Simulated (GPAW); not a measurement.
The system is SnSe.

```xyz
2
Lattice="0.0000 3.0100 3.0100 3.0100 0.0000 3.0100 3.0100 3.0100 0.0000" Properties=species:S:1:pos:R:3 pbc="T T T"
Sn    0.0000    0.0000    0.0000
Se    3.0100    3.0100    3.0100
```

Measurements of this composition are mostly on another form, of space group No. 62.

- Program: GPAW 26.7.0
- Task: relaxation of cell and atoms
- Functional: PBE
- Dispersion: D3(BJ)
- Potentials or basis: GPAW PAW data sets (gpaw-data 1.2.1)
- Cutoff: 600 eV
- Basis: pw
- k mesh: 8 × 8 × 8
- Occupations: fermi-dirac, width 0.05 eV
- Spin: no spin polarisation

At the start: pressure -1.4 GPa; volume 27.27 Å³/atom.

Where does the relaxation end?

Over 5 steps the energy falls by 3.1 meV/atom and the volume is 26.50 Å³/atom (-2.8 %); space group Fm-3m (No. 225, to 0.05 Å).

Step by step:
```
step  energy change (eV)  largest force (eV/Å)  pressure (GPa)  volume (Å³)
   1              0.0000                0.0000           -1.38        54.54
   2             -0.0015                0.0000           -1.21        54.35
   3             -0.0038                0.0000           -0.88        53.99
   4             -0.0058                0.0000           -0.43        53.52
   5             -0.0063                0.0000            0.10        52.99
```

Final structure:
```xyz
2
Lattice="0.0000 2.9812 2.9812 2.9812 0.0000 2.9812 2.9812 2.9812 0.0000" Properties=species:S:1:pos:R:3 pbc="T T T"
Sn    0.0000    0.0000    0.0000
Se    2.9812    2.9812    2.9812
```

Caveat: the real-space grid changes only in steps as the cell moves.

Time and hardware: the PBE+D3(BJ) cell relaxation behind this (2 atoms in its input) took 66 s on one thread of Arm Neoverse V2. The host was shared with other jobs, which can slow a run.
